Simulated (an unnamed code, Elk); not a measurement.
**NbIr: Fourier components of the all-electron density**

```
CELL_PARAMETERS angstrom
2.84800 0.00000 0.00000
0.00000 2.84800 0.00000
0.00000 0.00000 3.86300
ATOMIC_POSITIONS crystal
Nb 0.50000 0.50000 0.50000
Ir 0.00000 0.00000 0.00000
```

Atoms are numbered in the order listed.

Conventional cell: a = 2.848 Å, b = 2.848 Å, c = 3.863 Å, α = 90.00°, β = 90.00°, γ = 90.00°. Nb (atom 1) is surrounded by 8 Ir at 2.79 Å and 4 Nb at 2.85 Å. Ir (atom 2) is surrounded by 8 Nb at 2.79 Å and 4 Ir at 2.85 Å.

The cell comes from COD entry 2310164, which wasn't checked; take it as a given geometry.

Spin–orbit coupling is left out, though it moves levels of the heavy atoms by tenths of an eV or more.

Computed with DFT, PBE, all-electron APW+lo, Dirac cores, scalar-relativistic bands (Elk 11.2.3 with local patches).

The runs use a Γ-centred 12×12×9 k mesh, Fermi–Dirac smearing of 0.0544 eV, R·Kmax = 8 on the mean sphere radius, lmax = 10, no spin polarisation; the unnamed code's LAPW agrees with Elk's plain run of this crystal in finding no gap (where the two part, Elk's levels and gaps are left out).

|F| is in electrons for the cell listed above (2 atoms), for atoms at rest (no thermal factor, no anomalous dispersion); h k l refer to that cell's reciprocal vectors, one member of each set of equal d and |F|.

Question: List the first reflections with d and |F|.

Answer: 
| h k l | count | d (Å) | sin θ/λ (1/Å) | F modulus (e) |
| --- | --- | --- | --- | --- |
| 0 0 1 | 2 | 3.8630 | 0.129 | 34.88 |
| 1 0 0 | 4 | 2.8480 | 0.176 | 33.80 |
| 1 0 -1 | 8 | 2.2924 | 0.218 | 94.80 |
| 1 -1 0 | 4 | 2.0138 | 0.248 | 91.08 |
| 0 0 2 | 2 | 1.9315 | 0.259 | 89.85 |
| 1 -1 1 | 8 | 1.7858 | 0.280 | 30.57 |
| 1 0 2 | 8 | 1.5985 | 0.313 | 29.49 |
| 0 2 0 | 4 | 1.4240 | 0.351 | 80.07 |
| 1 -1 2 | 8 | 1.3940 | 0.359 | 79.41 |
| 2 0 1 | 8 | 1.3361 | 0.374 | 27.73 |
| 0 0 3 | 2 | 1.2877 | 0.388 | 27.37 |
| 1 -2 0 | 8 | 1.2737 | 0.393 | 27.32 |

Question: What is F(000)?

Answer: The number of electrons in the cell, 118.

Wall-clock times with 2 atoms in the input: unnamed code, 2.4 min on one thread of Intel Xeon Platinum 8488C (Sapphire Rapids), shared with other jobs. The unnamed code was a development build.
